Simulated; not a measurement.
**Smearing, entropy and the zero-width energy in SnAu**

Level of theory: DFT PBEsol, scalar-relativistic, plane waves, PAW.

```cif
data_structure
_symmetry_space_group_name_H-M 'P 1'
_symmetry_Int_Tables_number 1
_cell_length_a 4.3140
_cell_length_b 4.3140
_cell_length_c 5.5120
_cell_angle_alpha 90.000
_cell_angle_beta 90.000
_cell_angle_gamma 120.000
_cell_volume 88.84
loop_
_atom_site_label
_atom_site_type_symbol
_atom_site_fract_x
_atom_site_fract_y
_atom_site_fract_z
_atom_site_occupancy
Sn1 Sn 0.33333 0.66667 0.25000 1
Sn2 Sn 0.66667 0.33333 0.75000 1
Au1 Au 0.00000 0.00000 0.00000 1
Au2 Au 0.00000 0.00000 0.50000 1
```

The plane-wave cutoff is 420 eV. The Γ-centred k-mesh is 12×12×8. The spin treatment is unpolarised.

The same metal under several smearings of width σ, on one mesh. F is the free energy, TS the smearing's entropy term for the cell of 4 atoms, and E = F + TS. Gaussian occupations are ½ erfc[(ε − μ)/σ], and N counts both spins. Spin–orbit coupling is left out, which shifts the bands of heavy elements.

| rule | σ (eV) | F − F(narrowest) (meV/atom) | TS (meV/cell) |
| --- | --- | --- | --- |
| Fermi–Dirac | 0.01 | -0.104 | 0.850 |
| Fermi–Dirac | 0.05 | -1.664 | 11.562 |
| Gaussian | 0.01 | 0.000 | 0.179 |
| Gaussian | 0.1 | -1.104 | 7.336 |
| Gaussian | 0.5 | -21.501 | 173.352 |

Problem. For a density of states N (both spins) that is flat over the smeared range, TS = Nσ²/2 (Gaussian) and (π²/3)Nσ² (Fermi–Dirac). What N does each run give?

Solution.
```csv
rule,σ (eV),N (states/eV a cell)
Fermi–Dirac,0.01,2.58
Fermi–Dirac,0.05,1.41
Gaussian,0.01,3.58
Gaussian,0.1,1.47
Gaussian,0.5,1.39
```

Equal entropy needs σ_Gauss = π√(2/3) σ_FD = 2.57 σ_FD, so a Fermi–Dirac width acts like a Gaussian one 2.57 times as large. At moderate widths N lies between 1.41 and 1.47, nearly constant, so the density of states is smooth near the Fermi level and the mesh resolves it. At the narrowest widths only the few mesh levels within σ of μ count, so N can scatter there.

Problem. To second order F = E0 − TS/2 and E = E0 + TS/2. How well does E0 = (E + F)/2 undo the smearing?

Solution.
| rule | σ (eV) | F − E0(narrowest) (meV/atom) | (E + F)/2 − E0(narrowest) (meV/atom) |
| --- | --- | --- | --- |
| Fermi–Dirac | 0.01 | -0.13 | -0.02 |
| Fermi–Dirac | 0.05 | -1.69 | -0.24 |
| Gaussian | 0.01 | -0.02 | 0.00 |
| Gaussian | 0.1 | -1.13 | -0.21 |
| Gaussian | 0.5 | -21.52 | 0.15 |

At Fermi–Dirac 0.05 eV the free energy is off by -1.69 meV/atom and the mean by -0.24. What remains is of order σ⁴ plus the mesh error of the narrowest run, which is no exact reference. Forces and stress are derivatives of F, not of E0, so they keep the σ² error.

The entropy at moderate and large widths points to a modest, smooth density of states at the Fermi level. This fits a metal whose Au 5d shell is filled and lies mostly well below that level, leaving broad, hybridised Sn 5p and Au 6s–6p bands to carry the conduction. The larger N at both 0.01 eV widths is therefore no evidence of a sharp physical peak.

The extrapolated energies also suggest where the remaining error lies. A pure fourth-order term would grow steeply with width, yet the mean is off by -0.21 meV/atom at Gaussian 0.1 eV and by only 0.15 at 0.5 eV, with the opposite sign. The similar offsets at Gaussian 0.1 eV and Fermi–Dirac 0.05 eV thus probably come largely from the discretely sampled reference, while the change at the largest width reflects energy dependence of the density of states. The small final residual may owe something to cancellation and doesn't make 0.5 eV the more accurate choice. N is a bare band quantity, so a measured electronic heat capacity would also contain electron–phonon enhancement.

Time and hardware: 5 timed runs behind this (PBEsol single point; inputs of 4 atoms) needed 16 to 26 s of wall time each (median 23 s), on one thread of Arm Neoverse V2 or Intel Xeon at 2.5 GHz (Skylake/Cascade Lake). Launch command: `dft run input.yaml --threads 1 --pin off --max-ram 2560MiB --backend cpu --events-out ev --progress --plain --runs-dir out`. The hosts were shared with other jobs. The program was a development build.
